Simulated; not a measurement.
The system is Bi.

```
CELL_PARAMETERS angstrom
-1.98143 1.98143 1.98143
1.98143 -1.98143 1.98143
1.98143 1.98143 -1.98143
ATOMIC_POSITIONS crystal
Bi 0.00000 0.00000 0.00000
```

This isn't the form of Bi at room conditions, which is rhombohedral.

```yaml
Program: an electronic-structure code
Task: relaxation of cell and atoms
Functional: RPBE
Dispersion: D3(BJ)
Potentials_or_basis: built-in PAW
Cutoff: "420 eV (not typed: the program's choice for these potentials)"
k_mesh: 9 × 9 × 9
Occupations: fermi-dirac, width 0.05 eV
Spin: no spin polarisation
```

At the start: volume 31.12 Å³/atom.

Task: How do energy, volume and symmetry change on relaxing?

Result: It ends after 6 steps and the volume is 22.51 Å³/atom (-27.6 %); space group Im-3m (No. 229, to 0.05 Å).

Step by step:
```tsv
step	energy change (eV)	largest force (eV/Å)	volume (Å³)
1	0.0000	0.0000	31.12
2	-0.5197	0.0000	26.78
3	-0.7848	0.0000	22.87
4	-0.7870	0.0000	22.35
5	-0.7875	0.0000	22.51
6	-0.7859	0.0000	22.51
```

Final structure:
```xyz
1
Lattice="-1.7788 1.7788 1.7788 1.7788 -1.7788 1.7788 1.7788 1.7788 -1.7788" Properties=species:S:1:pos:R:3 pbc="T T T"
Bi    0.0000    0.0000    0.0000
```

Caveat: the volume moved by over 15 %; the plane-wave basis is chosen anew once the cell has moved, so the energies of steps on either side of that aren't comparable; pairwise dispersion overbinds metals, which lowers pressure and volume; the PAW data sets come from PBE, with cores solved anew for the run's functional, which leaves a small shift of forces and pressure.

Cost: a run of the RPBE+D3(BJ) cell relaxation behind this took 2.4 s on 2 threads of Intel Xeon Platinum 8375C (Ice Lake), with a peak memory of 0.36 GiB. The command was `dft run input.yaml --threads 2 --pin off --max-ram 5632MiB --backend cpu --events-out ev --progress --plain --runs-dir out`. The host was shared, so the time is rough. The program was a development build.
